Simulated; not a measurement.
# MoH4O5 — 97Mo NMR of the central transition

Cell: a computed structure from the Materials Project (it need not be an observed phase).

```cif
data_MoH4O5
_symmetry_space_group_name_H-M 'Pc'
_symmetry_Int_Tables_number 7
_cell_length_a 6.8519
_cell_length_b 3.9970
_cell_length_c 7.8508
_cell_angle_alpha 90.000
_cell_angle_beta 91.204
_cell_angle_gamma 90.000
loop_
_atom_site_label
_atom_site_type_symbol
_atom_site_symmetry_multiplicity
_atom_site_Wyckoff_symbol
_atom_site_fract_x
_atom_site_fract_y
_atom_site_fract_z
H1 H 2 a 0.4550 0.0915 0.0697
H2 H 2 a 0.5842 0.9343 0.9286
H5 H 2 a 0.3311 0.6055 0.8705
H6 H 2 a 0.6472 0.3566 0.6832
Mo Mo 2 a 0.9936 0.5848 0.7172
O11 O 2 a 0.9996 0.4883 0.9956
O13 O 2 a 0.5040 0.8786 0.0252
O15 O 2 a 0.9856 0.0238 0.7377
O17 O 2 a 0.2710 0.5337 0.7614
O18 O 2 a 0.7173 0.5221 0.7566
```

One atom of each set is listed.

Computed with an electronic-structure code: DFT, r2SCAN, plane waves and PAW, scalar-relativistic, 500 eV cutoff, Γ-centred 4×6×3 k-points, Fermi–Dirac smearing 0.02 eV.

97Mo has I = 5/2 and Q = 255.0 mb (Pyykkö 2018); at 35.2 T its Larmor frequency is ν₀ = 100.2 MHz (from the bare nuclear moment; shielding lowers the observed one by a per cent or two). Only the quadrupole interaction is simulated: positions count from each site's isotropic chemical shift, and shift anisotropy, dipolar and J coupling are left out.

Problem. What does the 97Mo spectrum (static powder) show for each site?

Solution. 

```tsv
site	first shell	C_Q (MHz)	η	P_Q (MHz)	δ_QIS (ppm)	breadth (kHz)
Mo	6 O at 1.76–2.25 Å	-66.8	0.37	68.4	-2795	1859
```

δ_QIS = −(ν_Q²/30ν₀²)[I(I+1) − 3/4](1 + η²/3) × 10⁶ ppm with ν_Q = 3|C_Q|/[2I(2I−1)]; it falls as 1/B₀² in ppm, and the breadth as 1/B₀ in kHz.

At this cell the r2SCAN pressure is -7 GPa, so with r2SCAN the cell would shrink if it were relaxed. The entry's cell may itself be off. The largest force is 1.3 eV/Å, so the atoms aren't at the calculated equilibrium and relaxing them would move these values. Without spin–orbit coupling (the program notes it for Mo) the gradients can shift by some per cent, and by up to a factor of two, as the program warns.

The run behind this (20 atoms in its input) took 1.9 min of wall time on one thread of Arm Neoverse V2. Command: `dft run input.yaml --threads 1 --pin off --max-ram 2560MiB --backend cpu --events-out ev --progress --plain --runs-dir out`. The host was shared, so the time is rough. The program was a development build.
